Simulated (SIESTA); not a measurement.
Crystal: LuBi2ClO4.

```
Bi Lu Cl O
1.0
     3.82320    0.00000    0.00000
     0.00000    3.82320    0.00000
     0.00000    0.00000    8.85600
Bi Lu Cl O
2 1 1 4
Direct
  0.50000 0.50000 0.28070
  0.50000 0.50000 0.71930
  0.00000 0.00000 0.00000
  0.00000 0.00000 0.50000
  0.00000 0.50000 0.15200
  0.50000 0.00000 0.15200
  0.00000 0.50000 0.84800
  0.50000 0.00000 0.84800
```

Base run:

- Program: SIESTA 5.4.2
- Functional: LDA
- Potentials or basis: PseudoDojo 0.4 standard (PBE and LDA files)
- Basis: DZP (energy shift 0.003 Ry; two zetas on semicore shells)
- Grid cutoff: 800 Ry
- Energy shift: 0.003 Ry
- k mesh: 7 × 7 × 3
- Occupations: fermi-dirac, width 0.05 eV
- Spin: no spin polarisation

Its results: band gap on the k mesh 1.04 eV, indirect (least direct gap 1.33 eV); pressure -2.1 GPa; largest force 0.487 eV/Å.

The run is repeated on the same cell with these changes: functional from LDA to PBEsol; potentials or basis from PseudoDojo 0.4 standard (PBE and LDA files) to PseudoDojo 0.4 standard (PBEsol files). What comes out?

Band gap on the k mesh 1.12 eV, indirect (least direct gap 1.37 eV); pressure 1.9 GPa; largest force 0.748 eV/Å.

Caveats: spin-orbit coupling is left out, which as a rule narrows the gap of such compounds by several tenths of an eV; the mesh misses the band edges, which the band path finds closer together; the basis of atomic orbitals isn't converged, which shifts pressures, moduli and gaps; the potentials were made for another functional, which shifts forces and pressure (some runs).

Wall times with 8 atoms in the input: LDA band structure, 3.2 min; PBEsol band structure, 3.4 min. They ran on one thread of Intel Xeon 6975P-C (Granite Rapids). Launch command of the longer: `siesta LuBi2ClO4.fdf > LuBi2ClO4.out 2>&1`. The times give a sense of scale, and aren't a controlled comparison. The hosts were shared, so the times are rough.
